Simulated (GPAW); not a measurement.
The system is CuAu3.

```xyz
4
Lattice="3.9800 0.0000 0.0000 0.0000 3.9800 0.0000 0.0000 0.0000 3.9800" Properties=species:S:1:pos:R:3 pbc="T T T"
Au    1.9900    1.9900    0.0000
Au    1.9900    0.0000    1.9900
Au    0.0000    1.9900    1.9900
Cu    0.0000    0.0000    0.0000
```

```yaml
Program: GPAW 26.7.0
Task: single point
Functional: PBE
Potentials_or_basis: GPAW PAW data sets (gpaw-data 1.2.1)
Cutoff: 600 eV
Basis: pw
k_mesh: 7 × 7 × 7
Occupations: fermi-dirac, width 0.05 eV
Spin: no spin polarisation
```

On this cell: pressure 10.1 GPa; largest force zero by symmetry; band gap on the k mesh none (metal or under the smearing width).

The same run follows on a disturbed copy (atoms moved at random, drawn with an rms of 0.05 Å):

```xyz
4
Lattice="3.9800 0.0000 0.0000 0.0000 3.9800 0.0000 0.0000 0.0000 3.9800" Properties=species:S:1:pos:R:3 pbc="T T T"
Au    2.0776    1.9893   -0.0131
Au    1.9556   -0.0263    1.9586
Au    0.0194    1.9762    1.9259
Cu    0.0041    0.0183    0.0332
```

Problem. What does the disturbed cell give?

Solution. The energy (extrapolated to zero smearing) moves by +13.6 meV/atom; pressure 10.8 GPa; largest force 0.737 eV/Å; band gap on the k mesh none (metal or under the smearing width).

Forces in eV/Å, atoms in the order of the input:
```
Au  -0.506 -0.107 -0.525
Au   0.291  0.228  0.330
Au   0.120 -0.025  0.555
Cu   0.094 -0.097 -0.360
```

Stress tensor (GPa, compression positive):
```
10.81 -0.12  0.51
-0.12 10.81  0.14
 0.51  0.14 10.80
```

Caveats: with these Cu and Au data sets, volumes or pressures lay over 1.5 % or 2 GPa off other programs in two to four cells of ten.

Timing: of two timed runs behind this (PBE single point; inputs of 4 atoms), the shorter took 58 s of wall time and the longer 6.8 min, on one thread of Intel Xeon at 2.7 GHz. The hosts were shared, so the times are rough.
